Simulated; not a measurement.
# Ba₂SrV₂O₈: 87Sr nuclear quadrupole resonance

Cell: a computed structure from the Materials Project (it need not be an observed phase).

Space group R3m:H (No. 160); a = 5.8480, c = 21.1592 Å, γ = 120.00°.

```
site  Wyckoff  site symmetry       x       y       z
 Ba1       3a             3m  0.0000  0.0000  0.2039
 Ba2       3a             3m  0.0000  0.0000  0.0002
  Sr       3a             3m  0.0000  0.0000  0.7950
  V4       3a             3m  0.0000  0.0000  0.5927
  V5       3a             3m  0.0000  0.0000  0.4081
  O6       3a             3m  0.0000  0.0000  0.6753
  O7       3a             3m  0.0000  0.0000  0.3266
  O8       9b             .m  0.1622  0.3243  0.5641
 O11       9b             .m  0.8371  0.6742  0.4353
```

One atom of each set is listed; the run and its k-mesh use a cell of 13 atoms with edges of 7.82, 7.82, 7.82 Å.

The numbers come from a DFT calculation (PBE, plane waves and PAW, scalar-relativistic, 420 eV cutoff, Γ-centred 5×5×5 k-points, Fermi–Dirac smearing 0.02 eV).

87Sr: I = 9/2, Q = 305.0 mb (year-2017 value). Static lattice, zero field.

(1) At which frequencies do the 87Sr NQR lines lie?

Results:

(1) For I = 9/2 and η = 0 the lines are |C_Q|/24 times 1, 2, 3 and 4; η shifts the lowest up most.

```json
{"site": "Sr", "atoms": "1", "V_zz (10²¹ V/m²)": "-6.47", "C_Q (MHz)": "-47.7", "η": "0.00", "line frequencies (MHz)": "1.99, 3.97, 5.96, 7.95"}
```

An axis of threefold or higher order runs through Sr, so V_zz lies along it and η is zero.

The largest force is 0.8 eV/Å, so the atoms aren't at the calculated equilibrium and relaxing them would move these values. Without spin–orbit coupling (the program notes it for Sr) the gradients can shift by some per cent, and by up to a factor of two, as the program warns.

Hardware: 1 thread of Arm Neoverse V2 (aarch64; 8 cores open to the job, memory cap 2.5 GiB, no GPU), a shared host with a load of 0.6 a core. Wall time 35 s, CPU time 35 s, peak memory 0.62 GiB.
